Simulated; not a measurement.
# GaN (P6_3mc): a series of runs

One crystal, GaN, is run at these levels: BPBE, PBE; tasks: band structure, single point, equation of state.

Program: an electronic-structure code. These are calculated values, not measurements. Logs are shortened: lines on timing, memory, paths and dates and some standing lists are left out, and cuts for length are marked.

**The experiment to reproduce.**

From “Studying electronic properties in GaN without electrical contacts using γ-γ vs e−-γ Perturbed Angular Correlations”, 2019, pmc:6823545, for a bulk crystal of GaN: band gap 3.503 ± 0.005 eV (direct).

The results are compared with them further down.

### 1 Starting point

The structure is hexagonal, space group P6_3mc (No. 186). Conventional cell: a = 3.180 Å, b = 3.180 Å, c = 5.166 Å, α = 90.00°, β = 90.00°, γ = 120.00°. Ga (site symmetry 3m) has 4 N at 1.94 to 1.95 Å as nearest neighbours. N (site symmetry 3m) has 4 Ga at 1.94 to 1.95 Å as nearest neighbours.

### 2 Band structure, BPBE

Input file input.yaml:

```yaml
crystal:
  lattice:
    - [3.18, 0.0, 0.0]
    - [-1.59, 2.753960784, 0.0]
    - [0.0, 0.0, 5.166]
  atoms:
    - { symbol: Ga, position: [0.6666666667, 0.3333333333, 0.5] }
    - { symbol: Ga, position: [0.3333333333, 0.6666666667, 0.0] }
    - { symbol: "N", position: [0.6666666667, 0.3333333333, 0.875] }
    - { symbol: "N", position: [0.3333333333, 0.6666666667, 0.375] }
hamiltonian:
  xc: { exchange: b88, correlation: pbe }
  pseudopotentials: { kind: paw }
kpoints:
  mp_grid: { grid: [10, 10, 5] }
  band_path:
    path:
      - [[0.0, 0.0, 0.0], [0.5, 0.0, 0.0], [0.3333333333, 0.3333333333, 0.0], [0.0, 0.0, 0.0], [0.0, 0.0, 0.5], [0.5, 0.0, 0.5], [0.3333333333, 0.3333333333, 0.5], [0.0, 0.0, 0.5]]
      - [[0.5, 0.0, 0.5], [0.5, 0.0, 0.0]]
      - [[0.3333333333, 0.3333333333, 0.0], [0.3333333333, 0.3333333333, 0.5]]
    npoints: 14
scf:
  occupations: { method: fermi_dirac, width: 0.05 }
  n_extra_bands: 10
output:
  forces: true
  stress: true
  eigenvalues: true
  fatbands: true
```

Potentials or basis: built-in PAW.

On the command line:

```
> dft run input.yaml --threads 2 --pin off --max-ram 5120MiB --backend cpu --events-out ev --progress --plain --runs-dir out
```

What it wrote:

```text
Warning: RAYON_NUM_THREADS=2 ignored (pool sized by the plan → 2); use --threads N
scf.n_extra_bands = 10 over 18 filled bands (N_el = 36.0): the run solves 28 bands
Engine: dft, x86_64-unknown-linux-gnu
Pseudopotentials: kind: paw
Pseudopotential: Ga, paw, valence charge 13, recommended cutoff 420 eV (normal), Ga.paw
Pseudopotential: N, paw, valence charge 5, recommended cutoff 420 eV (normal), N.paw
Functional definition: unnamed
  exchange = b88_x
  correlation = pbe_c
Crystal: 4 atoms, lattice volume = 45.242 Å³
Basis set: ecut = 420 eV, 881 PW (Γ), exchange–correlation on 48×48×72 points (8 copies of the dense FFT grid, shifted against one another)
Bands: 28, of which v1, the nominal top of the filled ones, is band 18 counted from 1 (17 counted from 0)
Symmetry: 12 space group operations
Space group: P63mc (ITA 186), of the structure as read, at distance tolerance 3.6e-5 Å
k-points: 42 of 500 (time reversal used)
Non-local potential: Ga, projectors of the file, l = 0: 2, l = 1: 2, l = 2: 3, l = 3: 1
Non-local potential: N, projectors of the file, l = 0: 2, l = 1: 2, l = 2: 1
PAW form: soft (Blöchl's): semilocal exchange-correlation on the pseudo side does not see the compensation charge
PAW frozen core: Ga, regenerated for the run's functional, and the local potential with it (the file was generated under x = pbe(κ = 0.804, μ = 0.2195149727645171), c = pbe(β = 0.06672455060314922))
PAW frozen core: N, regenerated for the run's functional, and the local potential with it (the file was generated under x = pbe(κ = 0.804, μ = 0.2195149727645171), c = pbe(β = 0.06672455060314922))
PAW one-centre angular grid: Ga, 590 points (default); XC on 64 Gauss nodes
PAW one-centre angular grid: N, 110 points (default); XC on 64 Gauss nodes
Initial density: superposition of atomic densities (neutral atoms: chi_scale 0, normalization atom), corrected by the library's trained network
Initial wavefunctions: pseudopotential atomic-orbital guess
Functional: x = b88, c = pbe(β = 0.06672455060314922)
SCF iter   1: F=—  HF=-8357.026807 eV  |F-HF|=—  |Δ(HF+E_count)|=         —  Δρ=1.44e-3  dr2=4.22e-4  ethr=1.77e-3  ⟨swp⟩=5.1  Hψ=4775  notcnv=0  defer=12
preconditioner: auto → Resta (q_TF=auto, 2.626 Å⁻¹)  ε∞=3.7  [insulator: Δε(μ)=1.955 eV  Ē_g=20.158 eV  σ=0.050 eV  W_gap=1.00  n_scr=22 (ndim 8)  ℏωp=33.1 eV  f_vac=0.008  D(μ)=0.00/eV (n_scr^D=0)  ε∞_Penn≈3.7]
SCF iter   2: F=—  HF=-8357.027006 eV  |F-HF|=—  |Δ(HF+E_count)|=   1.99e-4  Δρ=5.66e-4  dr2=4.65e-5  ethr=1.17e-6  ⟨swp⟩=2.0  Hψ=2268  notcnv=0  defer=51
SCF iter   3: F=—  HF=-8357.027057 eV  |F-HF|=—  |Δ(HF+E_count)|=   5.12e-5  Δρ=3.33e-4  dr2=1.90e-5  ethr=1.29e-7  ⟨swp⟩=2.0  Hψ=1699  notcnv=0  defer=51
SCF iter   4: F=—  HF=-8357.027112 eV  |F-HF|=—  |Δ(HF+E_count)|=   5.45e-5  Δρ=4.82e-5  dr2=6.87e-7  ethr=5.27e-8  ⟨swp⟩=2.0  Hψ=1627  notcnv=0  defer=51
iter 5 did not close the SCF: its close was put off for the readings that it lacked (scf_convergence_deferred on its scf_iter line)
SCF iter   5: F=-8357.027113 eV  HF=-8357.027113 eV  |F-HF|=6.78e-8  |Δ(HF+E_count)|=   1.66e-6  Δρ=9.64e-6  dr2=3.94e-8  ethr=1.91e-9  ⟨swp⟩=2.2  Hψ=1746  notcnv=0  defer=51
SCF iter   6: F=-8357.027114 eV  HF=-8357.027114 eV  |F-HF|=1.35e-9  |Δ(HF+E_count)|=   7.72e-8  Δρ=1.71e-6  dr2=1.45e-9  ethr=1.09e-10  ⟨swp⟩=5.2  Hψ=4945  notcnv=0
SCF 1 converged in 6 iterations: F = -8357.027114 eV  dr2 = 1.45e-9
NSCF: frozen V_eff on 129 k-points
SCF converged after 6 iterations
Free energy (F): -8357.027114 eV
Harris-Foulkes:  -8357.027114 eV  (|F-HF|=1.35e-9)
Internal energy: -8357.027114 eV  (E = F + TS)
E sigma→0 (E₀):  -8357.027114 eV
Fermi energy:    10.812011 eV
--- Per-component energies (eV) ---
  E_band       = -7.934488
  E_kinetic    = 495.436116
  E_local      = -3889.968505  (includes V_loc(G=0)·N_el)
  E_nonlocal   = 949.204799
  E_hartree    = 1792.103667
  E_xc         = -258.906996
  E_vxc        = -269.584430  (∫ρ·V_xc dr)
  E_paw        = -4260.891655  (= ΣΔE_a)
  E_vpaw       = -877.230073  (= ΣTr[D̂ρ^β])
  E_aug_tail   = 0.000051  (compensation charges beyond the density's cutoff)
  E_ewald      = -3183.826728
  E_core_change = -0.177862  (= ΣΔE_core)
  E_smearing   = -0.000000  (= −TS)
  E_closure    = -0.000000  (closes the sum)
  Σ components = -8357.027114   (vs F -8357.027114, Δ=0.00e0)
--- Forces (eV/Å), atoms counted from 1 ---
  atom   1  Ga     0.00000000    -0.00000000    -0.13590712
  atom   2  Ga     0.00000000     0.00000000    -0.13590712
  atom   3  N      0.00000000    -0.00000000     0.13589411
  atom   4  N     -0.00000000     0.00000000     0.13589411
  max |Σ_I F_I| component: 2.60e-5 eV/Å
--- Stress (GPa, compression-positive) ---
        6.160511      -0.000000      -0.000000
        0.000000       6.160511       0.000000
       -0.000000       0.000000       8.324229
  P = ⅓ Tr σ = 6.8818 GPa (68.818 kbar)
--- Band table (eV; the first three rows and the last of 42) ---
  k-point 0: bands = ["-6.2678", "-5.3453", "-3.7397", "-3.7184", "-3.7184", "-3.6547", "-3.6547", "-3.4637", "-3.4637", "-3.3624", "-3.3624", "-2.0900", "2.6577", "8.7374", "8.7374", "9.7387", "9.7980", "9.7980", "11.7532", "14.0934", "19.0482", "19.7235", "19.7235", "20.6465", "21.5631", "21.5631", "24.4086", "25.4504"]
  k-point 1: bands = ["-6.1511", "-5.3904", "-3.7161", "-3.7161", "-3.7059", "-3.6643", "-3.6643", "-3.4504", "-3.4504", "-3.3688", "-3.3688", "-2.4854", "3.3781", "8.6679", "8.8342", "8.8342", "9.6923", "9.6923", "12.6342", "14.1680", "18.7817", "19.7685", "19.7723", "19.7723", "21.2068", "21.2068", "24.8017", "25.9866"]
  k-point 2: bands = ["-5.8592", "-5.5583", "-3.7060", "-3.7060", "-3.6860", "-3.6860", "-3.5502", "-3.4198", "-3.4198", "-3.3889", "-3.3889", "-3.1400", "4.9911", "6.8703", "9.0913", "9.0913", "9.4193", "9.4193", "13.7460", "14.2229", "18.3474", "18.6012", "20.0133", "20.0133", "20.5357", "20.5357", "25.6231", "26.7229"]
  k-point 41: bands = ["-5.1988", "-5.1819", "-3.6261", "-3.6045", "-3.5908", "-3.5398", "-3.4531", "-3.4504", "-3.4140", "-3.4048", "-1.7732", "-1.6504", "3.5875", "3.7174", "5.3865", "6.1303", "7.9859", "8.2826", "16.1174", "16.1498", "17.1441", "17.6541", "18.7887", "18.9800", "22.8650", "23.5644", "24.1960", "24.9376"]
```

Run time: 4.9 s. Hardware: 2 threads of Intel Xeon 6975P-C (Granite Rapids), shared host; peak memory 0.4 GiB.

What came out:

* Free energy: -8357.0271 eV
* Pressure: 6.9 GPa
* Largest force: 0.136 eV/Å
* Band gap on the k mesh: 1.96 eV, direct
* Band gap along the path: 1.96 eV, direct

Forces in eV/Å, atoms in the order of the input:
```
Ga   0.000  0.000 -0.136
Ga   0.000  0.000 -0.136
N    0.000  0.000  0.136
N    0.000  0.000  0.136
```

Levels at the corners of the path, in eV from the valence-band top:
| point | band 15 | band 16 | band 17 | band 18 | band 19 | band 20 | band 21 | band 22 |
| --- | --- | --- | --- | --- | --- | --- | --- | --- |
| Γ | -1.06 | -0.06 | 0.00 | 0.00 | 1.96 | 4.30 | 9.25 | 9.93 |
| M | -4.27 | -2.78 | -2.26 | -0.99 | 5.08 | 5.60 | 6.07 | 8.66 |
| K | -5.33 | -3.04 | -3.04 | -2.71 | 5.13 | 7.87 | 7.87 | 8.43 |
| Γ | -1.06 | -0.06 | 0.00 | 0.00 | 1.96 | 4.30 | 9.25 | 9.93 |
| A | -0.54 | -0.54 | -0.54 | -0.54 | 4.28 | 4.28 | 8.54 | 8.54 |
| L | -1.96 | -1.96 | -1.92 | -1.92 | 4.43 | 4.43 | 7.84 | 7.84 |
| H | -4.22 | -4.22 | -1.51 | -1.51 | 6.49 | 6.49 | 7.33 | 7.33 |
| A | -0.54 | -0.54 | -0.54 | -0.54 | 4.28 | 4.28 | 8.54 | 8.54 |
| L | -1.96 | -1.96 | -1.92 | -1.92 | 4.43 | 4.43 | 7.84 | 7.84 |
| M | -4.27 | -2.78 | -2.26 | -0.99 | 5.08 | 5.60 | 6.07 | 8.66 |
| K | -5.33 | -3.04 | -3.04 | -2.71 | 5.13 | 7.87 | 7.87 | 8.43 |
| H | -4.22 | -4.22 | -1.51 | -1.51 | 6.49 | 6.49 | 7.33 | 7.33 |

Caveat: the pressure holds a Pulay correction of +0.5 GPa for the finite cutoff; the PAW data sets come from PBE, with cores solved anew for the run's functional, which leaves a small shift of forces and pressure.

[end of part 1 of 2]
